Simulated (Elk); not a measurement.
# HoIr: Kohn–Sham core eigenvalues

```yaml
crystal:
  lattice:
    - [3.38994, 0.00000, 0.00000]
    - [0.00000, 3.38994, 0.00000]
    - [0.00000, 0.00000, 3.38994]
  atoms:
    - { symbol: Ho, position: [0.00000, 0.00000, 0.00000] }
    - { symbol: Ir, position: [0.50000, 0.50000, 0.50000] }
```

Atoms are numbered in the order listed.

Structure from Materials Project entry mp-11476 (possibly hypothetical), not relaxed further.

Where the f shell is localised, expect the real compound to differ from this run without U.

Runs of this kind can end on a higher state of the open shell or of the magnetic order, so this needn't be the ground state of the method.

Computed with DFT, PBE, all-electron APW+lo, Dirac cores, scalar-relativistic bands (Elk 11.2.3 with local patches).

Settings: a Γ-centred 10×10×10 k mesh, Fermi–Dirac smearing of 0.0272 eV, R·Kmax = 8 on the mean sphere radius, lmax = 10, spin-polarised from start moments Ho1 up, ending with a cell moment of 3.71 μB; no run of a second program bears this one out, and levels, gaps and moments can depend on Elk's basis and start.

Levels are Kohn–Sham eigenvalues in eV below the Fermi level. Cores are solved by the Dirac equation on point nuclei, without Breit or QED terms; the bands are scalar-relativistic. These are initial-state values: measured binding energies are usually larger (except deep s levels of the heaviest atoms), while splittings and shifts carry over better.

Ho1 (sphere radius 2.56 bohr, 64.91 e inside): 1s 55436.3, 2s 9266.8, 2p1/2 8819.0, 2p3/2 7962.1, 3s 2069.6, 3p1/2 1873.92, 3p3/2 1694.93, 3d3/2 1359.72, 3d5/2 1320.63, 4s 408.31, 4p1/2 330.59, 4p3/2 290.34, 4d3/2 162.43, 4d5/2 155.11
Ir2 (sphere radius 2.56 bohr, 75.64 e inside): 1s 76016.2, 2s 13282.9, 2p1/2 12722.1, 2p3/2 11094.2, 3s 3101.9, 3p1/2 2851.0, 3p3/2 2494.6, 3d3/2 2076.5, 3d5/2 1999.48, 4s 656.83, 4p1/2 551.03, 4p3/2 466.72, 4d3/2 293.49, 4d5/2 277.84, 5s 91.38

Question: What are the spin–orbit splittings of the core shells of Ir2?

Answer: 2p 1627.9 eV, 3p 356.4 eV, 3d 77.0 eV, 4p 84.3 eV, 4d 15.7 eV.

Timing: the Elk run behind this (2 atoms in its input) needed 9.9 min of wall time on one thread (processor not recorded).
